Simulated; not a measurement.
Input, command and steps of a relaxation.

```yaml
crystal:
  lattice:
    - [5.4700937624, -5.4700937624, 5.4700937624]
    - [-5.4700937624, 5.4700937624, 5.4700937624]
    - [-5.4700937624, -5.4700937624, -5.4700937624]
  atoms:
    - { symbol: Pd, position: [0.2534001928, -0.0004092202, -0.0009988785], spin: 0.2 }
    - { symbol: Si, position: [0.5005177578, -0.0017842938, 0.7483546975] }
    - { symbol: Si, position: [0.750286149, -0.0005681948, 0.4999427589] }
    - { symbol: Si, position: [-0.0001593522, 0.2513058613, 0.0014645162] }
    - { symbol: Si, position: [0.2501192431, 0.2472306976, 0.7526636942] }
    - { symbol: Si, position: [0.0001481128, 0.0009560968, 0.2513941572] }
    - { symbol: Si, position: [0.7502191138, 0.4995074949, -0.0002374833] }
    - { symbol: Si, position: [0.5009384148, 0.2515146295, 0.5021077425] }
    - { symbol: Si, position: [0.7450833639, 0.2465405912, 0.2470495092] }
    - { symbol: Si, position: [-4.00019e-05, 0.4969427412, 0.7481225032] }
    - { symbol: Si, position: [0.5006292007, 0.7476139163, -0.0014077083] }
    - { symbol: Si, position: [0.2501792291, 0.4993800832, 0.4997253866] }
    - { symbol: Si, position: [0.7554257357, 0.7516162362, 0.7519448957] }
    - { symbol: Si, position: [0.5009783762, 0.5019868414, 0.2520607372] }
    - { symbol: Si, position: [4.4479e-06, 0.7476856987, 0.4974413499] }
    - { symbol: Si, position: [0.2503719968, 0.7524067654, 0.2476678763] }
    - { symbol: Si, position: [0.2524151613, 0.0047743089, 0.2529762594], spin: 0.2 }
    - { symbol: Si, position: [0.4937876365, -0.0057209104, -0.0035533021], spin: 0.2 }
    - { symbol: Si, position: [0.7525995251, 0.000108381, 0.7506850327] }
    - { symbol: Si, position: [-0.0015753725, 0.2494605928, 0.2499238895] }
    - { symbol: Si, position: [0.2494895119, 0.2519222819, 0.0059574934], spin: 0.2 }
    - { symbol: Si, position: [0.0002794589, -0.0012011241, 0.5013848866] }
    - { symbol: Si, position: [0.747920672, 0.4976881942, 0.248013581] }
    - { symbol: Si, position: [0.5001184611, 0.2488780833, 0.7515346913] }
    - { symbol: Si, position: [0.7481341092, 0.2477262657, 0.4983025971] }
    - { symbol: Si, position: [0.00027048, 0.5012704051, -0.0006633309] }
    - { symbol: Si, position: [0.5003773531, 0.7512118804, 0.2494206219] }
    - { symbol: Si, position: [0.2503481082, 0.4977954494, 0.7497772571] }
    - { symbol: Si, position: [0.752678489, 0.7501937305, 0.000376004] }
    - { symbol: Si, position: [0.5019280594, 0.5013157582, 0.5017199569] }
    - { symbol: Si, position: [0.0039075381, 0.7415061056, 0.7423118995], spin: 0.2 }
    - { symbol: Si, position: [0.2504626997, 0.7495445617, 0.498236567] }
  host:
    lattice:
      - [0.0, 2.7350468812, 2.7350468812]
      - [2.7350468812, 0.0, 2.7350468812]
      - [2.7350468812, 2.7350468812, 0.0]
    atoms:
      - { symbol: Si, position: [0.75, 0.75, 0.75] }
      - { symbol: Si, position: [0.5, 0.5, 0.5] }
total_charge: -1
basis:
  ecutwfc: 420
  xc_grid: 2
kpoints:
  mp_grid: { grid: [2, 2, 2], shift: [0.5, 0.5, 0.5] }
hamiltonian:
  xc: pbe
scf:
  occupations: { method: gaussian, width: 0.01 }
output:
  forces: true
  stress: false
  eigenvalues: true
  populations: true
  charged_corrections:
    defect_position: [0.25, 0.0, 0.0]
    epsilon: [[12.9823, 0.0, 0.0], [0.0, 12.9823, 0.0], [0.0, 0.0, 12.9823]]
magnetization:
  spin_polarized: true
relax:
  adjacent_minimum: "off"
  f_tol: 0.025
  max_steps: 45
```

```bash
dft run input.yaml --threads 4 --pin off --max-ram 8192MiB --backend cpu --events-out ev --progress --plain --runs-dir out
```

The calculation used DFT PBE, scalar-relativistic, plane waves, PAW.

The cell holds a point defect: Pd on a Si site (a), charge −1.

Of 4 frames 3 are shown, positions in Å and forces in eV/Å; the SCF threshold varies from step to step.

```xyz
32
Lattice="5.4701 -5.4701 5.4701 -5.4701 5.4701 5.4701 -5.4701 -5.4701 -5.4701" Properties=species:S:1:pos:R:3:forces:R:3 pbc="T T T" step=1 free_energy_over_end_meV_per_atom=2.30
Pd    1.3938   -1.3829    1.3893   -0.2777    0.4008   -0.4639
Si   -1.3459   -6.8412   -1.3655   -0.0996   -0.1958   -0.1220
Si    1.3725   -6.8420    1.3663    0.0018    0.0175   -0.0011
Si   -1.3835    1.3675    1.3658   -0.0334    0.0484    0.1870
Si   -4.1013   -4.1329   -1.3966   -0.1947   -0.0269   -0.0328
Si   -1.3796   -1.3707   -1.3691    0.0797   -0.1771    0.0619
Si    1.3727   -1.3701    6.8374    0.0000    0.0077   -0.0121
Si   -1.3822   -4.1109    1.3694   -0.0415   -0.0601   -0.2073
Si    1.3757   -4.0785    4.0729    0.0916    0.0104   -0.0378
Si   -6.8108   -1.3738   -1.3742    0.1770    0.0094   -0.1134
Si   -1.3433    1.3587    6.8357   -0.0205    0.0142    0.2334
Si   -4.0967   -1.3704    1.3666   -0.0392    0.0029    0.0005
Si   -4.0924   -4.1340    4.1305    0.2578   -0.1606    0.1529
Si   -1.3843   -1.3733    4.1075    0.0128    0.1697   -0.0373
Si   -6.8109    1.3688    1.3689    0.1802    0.1221   -0.1112
Si   -4.1009    1.3914    4.1305   -0.1177   -0.0631   -0.0285
Si   -0.0292   -2.7384    0.0230    0.0100    0.1650    0.2600
Si    2.7518   -2.7129    2.6892    0.4437   -0.2000    0.0933
Si    0.0099   -8.2225    0.0111   -0.0133    0.0638   -0.0100
Si   -2.7403    0.0061   -0.0112   -0.0694    0.0193   -0.0094
Si   -0.0459   -0.0193    2.7102    0.1020   -0.0581   -0.1056
Si   -2.7345   -2.7507   -2.7477   -0.0097    0.0633    0.0101
Si    0.0121   -2.7255    5.4569   -0.0051   -0.0023    0.1443
Si   -2.7367   -5.4853   -0.0139    0.0131    0.0113    0.1467
Si    0.0115   -5.4630    2.7217   -0.0200   -0.0903    0.0069
Si   -2.7369    2.7441    2.7471   -0.0192   -0.0012   -0.1305
Si   -2.7364    0.0077    5.4820    0.0286   -0.0940   -0.0179
Si   -5.4549   -2.7478   -0.0089    0.1175   -0.0355   -0.0229
Si    0.0115   -0.0156    8.2188   -0.0056    0.0069   -0.1257
Si   -2.7411   -2.7478    2.7434   -0.0594   -0.0150    0.0146
Si   -8.0952   -0.0258    0.0170   -0.6074    0.0160    0.2554
Si   -5.4554    0.0046    2.7447    0.1176    0.0310    0.0224
32
Lattice="5.4701 -5.4701 5.4701 -5.4701 5.4701 5.4701 -5.4701 -5.4701 -5.4701" Properties=species:S:1:pos:R:3:forces:R:3 pbc="T T T" step=2 free_energy_over_end_meV_per_atom=0.27
Pd    1.3768   -1.3642    1.3709   -0.1175    0.1401   -0.1850
Si   -1.3493   -6.8568   -1.3837   -0.0244   -0.0449   -0.0371
Si    1.3735   -6.8433    1.3655   -0.0006   -0.0071    0.0003
Si   -1.3989    1.3844    1.3779   -0.0179    0.0136    0.0490
Si   -4.1165   -4.1397   -1.4072   -0.0115   -0.0064   -0.0227
Si   -1.3733   -1.3877   -1.3549    0.0000   -0.0364    0.0191
Si    1.3737   -1.3697    6.8366   -0.0006   -0.0008    0.0010
Si   -1.3983   -4.1296    1.3598   -0.0061   -0.0112   -0.0530
Si    1.3919   -4.0708    4.0540    0.0142   -0.0024   -0.0087
Si   -6.8114   -1.3601   -1.3589    0.0541   -0.0376   -0.0443
Si   -1.3256    1.3433    6.8458   -0.0165    0.0151    0.0661
Si   -4.0947   -1.3710    1.3668    0.0032    0.0010   -0.0014
Si   -4.0781   -4.1449    4.1469    0.0640   -0.0215    0.0423
Si   -1.3797   -1.3589    4.0947    0.0043    0.0089   -0.0122
Si   -6.7911    1.3843    1.3603    0.0445    0.0404   -0.0305
Si   -4.1152    1.3929    4.1456    0.0096   -0.0137   -0.0061
Si   -0.0373   -2.7375    0.0544   -0.0137    0.0621    0.1000
Si    2.7721   -2.7149    2.6599    0.1921   -0.1217    0.0786
Si    0.0071   -8.2222    0.0101   -0.0108    0.0210   -0.0070
Si   -2.7414    0.0107   -0.0126   -0.0141    0.0091   -0.0084
Si   -0.0493   -0.0135    2.6891    0.0140   -0.0052   -0.0616
Si   -2.7330   -2.7518   -2.7468    0.0175    0.0227    0.0085
Si    0.0235   -2.7159    5.4456   -0.0053   -0.0067    0.0308
Si   -2.7435   -5.4972   -0.0255    0.0020    0.0025    0.0343
Si    0.0100   -5.4670    2.7207   -0.0096   -0.0091    0.0102
Si   -2.7479    2.7546    2.7607    0.0115   -0.0062   -0.0367
Si   -2.7312    0.0041    5.4832    0.0070   -0.0122   -0.0070
Si   -5.4479   -2.7524   -0.0079    0.0104   -0.0085   -0.0075
Si    0.0209   -0.0271    8.2299   -0.0037    0.0012   -0.0358
Si   -2.7429   -2.7538    2.7458   -0.0184   -0.0087    0.0054
Si   -8.1221   -0.0180    0.0474   -0.1879    0.0145    0.1119
Si   -5.4479    0.0073    2.7448    0.0102    0.0080    0.0076
32
Lattice="5.4701 -5.4701 5.4701 -5.4701 5.4701 5.4701 -5.4701 -5.4701 -5.4701" Properties=species:S:1:pos:R:3:forces:R:3 pbc="T T T" step=4 free_energy_over_end_meV_per_atom=0.00
Pd    1.3688   -1.3606    1.3629    0.0045   -0.0183    0.0082
Si   -1.3489   -6.8586   -1.3918    0.0019   -0.0030    0.0091
Si    1.3741   -6.8423    1.3662   -0.0029   -0.0066    0.0004
Si   -1.4078    1.3932    1.3787    0.0003   -0.0011   -0.0015
Si   -4.1151   -4.1428   -1.4205    0.0046    0.0010    0.0084
Si   -1.3723   -1.3888   -1.3456   -0.0048   -0.0060   -0.0094
Si    1.3738   -1.3705    6.8364   -0.0021    0.0012    0.0037
Si   -1.4067   -4.1383    1.3571    0.0011    0.0014    0.0053
Si    1.3944   -4.0709    4.0466    0.0058    0.0044    0.0013
Si   -6.8146   -1.3594   -1.3492    0.0008   -0.0040   -0.0053
Si   -1.3156    1.3340    6.8485    0.0013   -0.0018   -0.0087
Si   -4.0960   -1.3713    1.3660    0.0066    0.0001    0.0019
Si   -4.0750   -4.1450    4.1574   -0.0003    0.0081   -0.0155
Si   -1.3767   -1.3592    4.0840    0.0007   -0.0030    0.0042
Si   -6.7828    1.3931    1.3569   -0.0024   -0.0048    0.0037
Si   -4.1148    1.3971    4.1553    0.0048   -0.0024   -0.0054
Si   -0.0450   -2.7356    0.0704   -0.0075    0.0150   -0.0070
Si    2.7899   -2.7263    2.6560    0.0011   -0.0020    0.0246
Si    0.0034   -8.2169    0.0104    0.0052    0.0031   -0.0035
Si   -2.7454    0.0144   -0.0127   -0.0043   -0.0045   -0.0021
Si   -0.0533   -0.0099    2.6731    0.0062   -0.0025   -0.0142
Si   -2.7258   -2.7459   -2.7471   -0.0026    0.0017    0.0023
Si    0.0279   -2.7129    5.4397    0.0029    0.0003   -0.0123
Si   -2.7473   -5.5019   -0.0310   -0.0034   -0.0044   -0.0135
Si    0.0046   -5.4705    2.7230    0.0072    0.0085   -0.0004
Si   -2.7502    2.7584    2.7643    0.0001   -0.0005    0.0090
Si   -2.7251    0.0000    5.4814   -0.0092    0.0095    0.0039
Si   -5.4432   -2.7592   -0.0112   -0.0083    0.0077    0.0007
Si    0.0265   -0.0313    8.2361    0.0005   -0.0004    0.0061
Si   -2.7478   -2.7585    2.7452    0.0001    0.0011    0.0045
Si   -8.1372   -0.0134    0.0662   -0.0011    0.0078    0.0029
Si   -5.4437    0.0135    2.7462   -0.0069   -0.0056   -0.0014
```

It took 50 s on 4 threads of Intel(R) Xeon(R) 6975P-C (Granite Rapids), on a shared host, peak memory 1.8 GiB.